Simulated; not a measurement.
Input and command of a plane-wave DFT calculation:

```yaml
crystal:
  lattice:
    - [0.0, 2.9243738566, 2.9243738566]
    - [2.9243738566, 0.0, 2.9243738566]
    - [2.9243738566, 2.9243738566, 0.0]
  atoms:
    - { symbol: Sn, position: [0.5, 0.5, 0.5] }
    - { symbol: S, position: [0.0, 0.0, 0.0] }
basis:
  ecutwfc: 420
kpoints:
  mp_grid: { grid: [10, 10, 10] }
hamiltonian:
  xc: pbe
scf:
  occupations: { method: fixed }
output:
  forces: true
  stress: true
  eigenvalues: true
relax:
  adjacent_minimum: "off"
  f_tol: 0.001
  max_steps: 60
  cell: { stress_tol: 0.02, p_target: 50.0 }
```

```bash
dft run input.yaml --threads 1 --pin off --max-ram 3072MiB --backend cpu --events-out ev --progress --plain --runs-dir out
```

Processor: Arm Neoverse V1, 1 thread, on a host shared with other jobs.

Problem. How long does it run, and how much memory does it take?

Solution. About 13 s on 1 thread of Arm Neoverse V1, on a shared host, peak memory 0.33 GiB. It solves 14 bands at 47 k points (the mesh reduced by the symmetry that the task leaves, which can be less than the crystal's) with about 645 plane waves (on the last cell), in 36 SCF iterations over 7 ionic steps.
